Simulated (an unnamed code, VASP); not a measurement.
## Two plane-wave programs on Li2Se

```xyz
3
Lattice="0.0000 3.0025 3.0025 3.0025 0.0000 3.0025 3.0025 3.0025 0.0000" Properties=species:S:1:pos:R:3 pbc="T T T"
Se    0.0000    0.0000    0.0000
Li    4.5038    4.5038    4.5038
Li    1.5012    1.5012    1.5012
```

Alike in both runs: task relaxation of cell and atoms; functional PBE; dispersion D4; k mesh 8 × 8 × 8; occupations fermi-dirac, width 0.05 eV; no spin polarisation.

```csv
,VASP,unnamed code
version,VASP 6.6.1,unnamed code
potentials or method,"VASP PAW PBE potentials, release 64 (Se, Li_sv)",unnamed-code PAW
plane-wave cutoff (eV),600,420
valence electrons in the cell,12,22
```

|  | VASP | unnamed code | unnamed code less VASP |
| --- | --- | --- | --- |
| gap on the k mesh at the Fermi level, each at its own relaxed structure (eV) | 2.94 | 2.95 | +0.009 |
| relaxed volume (Å³/atom) | 17.40 | 17.43 | +0.033 |
| relaxed cell length with the largest relative difference (Å) | 4.195 | 4.197 | +0.0027 |
| energy change over the relaxation (meV/atom) | -3 | -2 | +0.3 |

The two sets of potentials don't hold the same shells in valence.

Caveats: the cutoff is under 1.25 times the usual one of these potentials, so pressure, stress and relaxed cells hold a basis-set (Pulay) error (VASP); the plane-wave basis is chosen anew once the cell has moved, so the energies of steps on either side of that aren't comparable (unnamed code). A k mesh can miss the band edges.

Cost of the runs:

- unnamed code: 3.4 s of wall time on 2 threads of an Arm Neoverse V2, started by `dft run input.yaml --threads 2 --pin off --max-ram 5632MiB --backend cpu --events-out ev --progress --plain --runs-dir out`.

Each time is that of a single run on a shared host, so it is rough. The unnamed code's time covers its whole relaxation, of 4 steps. The unnamed code was a development build.
